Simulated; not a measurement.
## Ca2Si with phosphorus replacing Si: gradients before and after relaxing the atoms

Start: a supercell of Ca2Si (space group Pnma) built from a computed structure from the Materials Project (it need not be an observed phase), with all atoms left at the host's positions.

Space group Cm (No. 8); a = 15.2109, b = 9.6643, c = 11.7999 Å, β = 130.13°.

| site | Wyckoff | site symmetry | x | y | z |
| --- | --- | --- | --- | --- | --- |
| Ca1 | 4b | 1 | 0.9146 | 0.2500 | 0.9249 |
| Ca3 | 2a | m | 0.8354 | 0.5000 | 0.0751 |
| Ca4 | 2a | m | 0.3354 | 0.5000 | 0.0751 |
| Ca5 | 4b | 1 | 0.4897 | 0.2500 | 0.5751 |
| Ca7 | 2a | m | 0.2603 | 0.5000 | 0.4249 |
| Ca8 | 2a | m | 0.7603 | 0.5000 | 0.4249 |
| Ca9 | 2a | m | 0.0262 | 0.0000 | 0.8214 |
| Ca10 | 2a | m | 0.0262 | 0.5000 | 0.8214 |
| Ca11 | 4b | 1 | 0.2238 | 0.2500 | 0.1786 |
| Ca13 | 2a | m | 0.7047 | 0.0000 | 0.6786 |
| Ca14 | 2a | m | 0.7047 | 0.5000 | 0.6786 |
| Ca15 | 4b | 1 | 0.5453 | 0.2500 | 0.3214 |
| P | 2a | m | 0.4465 | 0.0000 | 0.3960 |
| Si18 | 2a | m | 0.4465 | 0.5000 | 0.3960 |
| Si19 | 4b | 1 | 0.8035 | 0.2500 | 0.6040 |
| Si21 | 2a | m | 0.0505 | 0.5000 | 0.1040 |
| Si22 | 2a | m | 0.5505 | 0.5000 | 0.1040 |
| Si23 | 4b | 1 | 0.6995 | 0.2500 | 0.8960 |

One atom of each set is listed; the run and its k-mesh use a cell of 24 atoms with edges of 10.23, 11.80, 9.01 Å.

Method: Kohn–Sham DFT, PBE, plane waves and PAW, scalar-relativistic, 420 eV cutoff, Γ-centred 3×3×3 k-points, Fermi–Dirac smearing 0.01 eV, cell charge +1.

The largest force at the start is 0.28 eV/Å. Relaxing the ions at fixed cell moves them by 0.106 Å at most (atom 11, Ca) and 0.054 Å rms.

| site | moved (Å) | first shell before | first shell after | V_zz before (10²¹ V/m²) | η before |
| --- | --- | --- | --- | --- | --- |
| Ca3 | 0.088 | 3 Si at 2.99–3.06 Å, 1 P at 2.99 Å | 1 P at 2.99 Å, 3 Si at 3.01–3.06 Å | 1.09 | 0.32 |
| Ca5 | 0.019 | 1 P at 2.99 Å, 3 Si at 2.99–3.06 Å | 1 P at 2.95 Å, 3 Si at 2.99–3.07 Å | -0.93 | 0.79 |
| Ca7 | 0.059 | 4 Si at 2.99–3.06 Å | 4 Si at 2.98–3.03 Å | 1.33 | 0.05 |
| Ca8 | 0.056 | 3 Si at 2.99 Å, 1 P at 3.06 Å | 3 Si at 2.97–3.00 Å, 1 P at 3.03 Å | 2.08 | 0.03 |
| Ca11 | 0.106 | 4 Si at 3.11–3.56 Å, 1 P at 3.56 Å; also 6 Ca at 3.54–3.72 Å | 4 Si at 3.09–3.55 Å, 1 P at 3.71 Å; also 10 Ca at 3.50–4.11 Å | 1.34 | 0.66 |
| Ca13 | 0.040 | 1 P at 3.11 Å, 4 Si at 3.25–3.56 Å; also 6 Ca at 3.54–3.72 Å | 1 P at 3.04 Å, 4 Si at 3.24–3.59 Å; also 7 Ca at 3.54–4.00 Å | 1.52 | 0.12 |
| P | 0.064 | 9 Ca at 2.99–3.56 Å | 9 Ca at 2.95–3.71 Å | -0.60 | 0.61 |
| Si21 | 0.092 | 9 Ca at 2.99–3.56 Å | 9 Ca at 3.00–3.48 Å | 0.66 | 0.35 |
| Si22 | 0.049 | 9 Ca at 2.99–3.56 Å | 9 Ca at 2.97–3.54 Å | 0.49 | 0.98 |
| Si23 | 0.026 | 9 Ca at 2.99–3.56 Å | 9 Ca at 2.99–3.59 Å | 0.69 | 0.44 |

Q: How do the gradients change?

A: 

```
site  V_zz after  η after  change of V_zz
 Ca3        1.16     0.14           +0.07
 Ca5        0.96     0.83               –
 Ca7        1.01     0.21           -0.32
 Ca8        1.76     0.07           -0.32
Ca11        1.62     0.39           +0.28
Ca13        1.28     0.12           -0.24
   P       -0.54     0.05           +0.06
Si21        0.68     0.24           +0.02
Si22        0.40     0.60           -0.09
Si23        0.60     0.55           -0.09
```

The largest change of V_zz along a kept axis is on Ca8, from 2.08 to 1.76. In per cent, |V_zz| changes by -24 to +21 on Ca, -11 on P, -14 to +3 on Si (all sites that start above 0.5, bar those whose gradient vanishes or changes sign or whose main axis turns by over 40°). Where |V_zz| stays above 0.1 and the axes keep their order, η moves most on P, from 0.61 to 0.05. On Ca5 the largest principal value lies along another axis in the second run, so the two V_zz can't be compared directly. The table leaves out 8 of the 18 sites, with |V_zz| up to 1.53; their tensors move by 0.26 at most along any direction. The statements above cover all sites. The host's own positions weren't relaxed first, so part of the change far from the defect can be the host's relaxation.

The defect repeats with the cell of 24 atoms, so it feels its images: sites between two images don't show the values beside a lone defect, and zeros or small values of η there can come from the images' arrangement. Ca and Si carry a gradient in the pure host already, so the values there aren't the defect's effect alone. A uniform background compensates the cell's charge.
Before: With a gap of 0.3 eV on this mesh, small gradients can still move by 0.1 × 10²¹ V/m² or more as the k-mesh gets denser. The neighbours have not yet relaxed around the defect (largest force 0.28 eV/Å), so a real crystal will differ.
After: The relaxation keeps the site symmetry m of the start, so the impurity can move only within its mirror plane; a start off the site could end lower. With a gap of 0.4 eV on this mesh, small gradients can still move by 0.1 × 10²¹ V/m² or more as the k-mesh gets denser.

Of two timed runs behind this (inputs of 24 atoms), the shorter needed 1.7 min of wall time and the longer 3.7 min, on one thread of Intel Xeon at 2.6 GHz (Ice Lake). Launch command: `dft run input.yaml --threads 1 --pin off --max-ram 3072MiB --backend cpu --events-out ev --progress --plain --runs-dir out`. The machines were shared, so the times are rough. The program was a development build.
